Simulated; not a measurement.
CaTiO3, space group I4/mcm, a projected density of states

Program: the DFT code, driven from Python.

`catio3_pdos.py`
```python
"""Projected density of states of CaTiO3."""

import dft as az
from ase import Atoms
import numpy as np


def main() -> None:
    atoms = Atoms(
        ["Ca", "Ca", "Ti", "Ti", "O", "O", "O", "O", "O", "O"],
        scaled_positions=[
            (0.75, 0.25, 0.5),
            (0.25, 0.75, 0.5),
            (0.0, 0.0, 0.0),
            (0.5, 0.5, 0.0),
            (0.25, 0.25, 0.0),
            (0.75, 0.75, 0.0),
            (0.7284, 0.2284, 0.9568),
            (0.2284, 0.2716, 0.5),
            (0.2716, 0.7716, 0.0432),
            (0.7716, 0.7284, 0.5),
        ],
        cell=[
            (-2.7492, 2.7492, 3.8914),
            (2.7492, -2.7492, 3.8914),
            (2.7492, 2.7492, -3.8914),
        ],
        pbc=True,
    )
    system = az.Crystal.from_ase(atoms)

    calculation = (
        system.calculation()
        .functional(az.Functional.PBESOL)
        .basis(16 * az.Ha)
        .kpoints(6, 6, 6)
        .occupations(az.OccupationsMethod.FIXED)
        .scf(extra_bands=26)
        .density_of_states(projected=True, energy_step=0.05)
    )
    outcome = calculation.run(threads=1, backend="cpu")
    data = outcome.report

    dos = outcome.density_of_states()
    energy = np.asarray(dos.energies_ev) - dos.fermi_ev
    curves = {}
    for site in outcome.projected_density_of_states().sites:
        for shell in site.shells:
            weight = sum(np.sum(curve.g_bin_mean_per_ev, axis=0) for curve in shell.curves)
            name = f"{site.species} {shell.label}"
            curves[name] = curves.get(name, 0) + weight

    step = energy[1] - energy[0]
    windows = [(-6, -3), (-3, 0), (0, 6)]
    print("states by shell in windows of E - E_F (eV):", windows)
    for name, g in curves.items():
        print(f"{name:8s}", " ".join(f"{step * g[(energy >= a) & (energy < b)].sum():8.3f}" for a, b in windows))
    filled = (energy < 0) & (energy > -6)
    for name, g in curves.items():
        if g[filled].sum() * step > 0.5:
            print(f"centre of {name}: {np.average(energy[filled], weights=g[filled]):.2f} eV")


if __name__ == "__main__":
    main()
```

Output of `python catio3_pdos.py`:
```text
states by shell in windows of E - E_F (eV): [(-6, -3), (-3, 0), (0, 6)]
Ca 3S       0.008    0.003    0.004
Ca 4S       0.230    0.111    0.298
Ca 3P       0.048    0.028    0.003
Ti 3S       0.064    0.022    0.011
Ti 4S       0.275    0.049    0.076
Ti 3P       0.084    0.088    0.005
Ti 3D       2.930    1.272   11.710
O 2S        0.082    0.144    0.464
O 2P       11.443   18.471    2.464
centre of Ti 3D: -3.30 eV
centre of O 2P: -2.34 eV
```

Caveats:
- Spin is left out of this run.
- Semilocal gaps usually lie well under measured ones.
- Under fixed occupations the level called the Fermi level is the highest filled one on the SCF mesh; off the mesh a filled band can lie a little above it.
- The empty d shell of the heavier alkali and alkaline-earth atoms, which makes much of a conduction band, may have no channel.
- The crystal has a gap of about 1.91 eV on the mesh; bins of finite width blur the band edges.
- The starting cell is as deposited in a crystallographic database; the results hold for this polymorph, which needn't be the stable one.
- Curves are summed over the cell's atoms. Only shells that the potentials hold have channels, so projections don't add up to the total, least of all where a shell is missing (p of most metals); heights and places of peaks move with the mesh.
- The density of states is complete only as far up as bands were computed.
- A band centre counts only the states inside the window taken.
- The whole script took 22 s on 1 thread of Arm Neoverse V1, with other jobs on the host, peak memory 0.54 GiB.
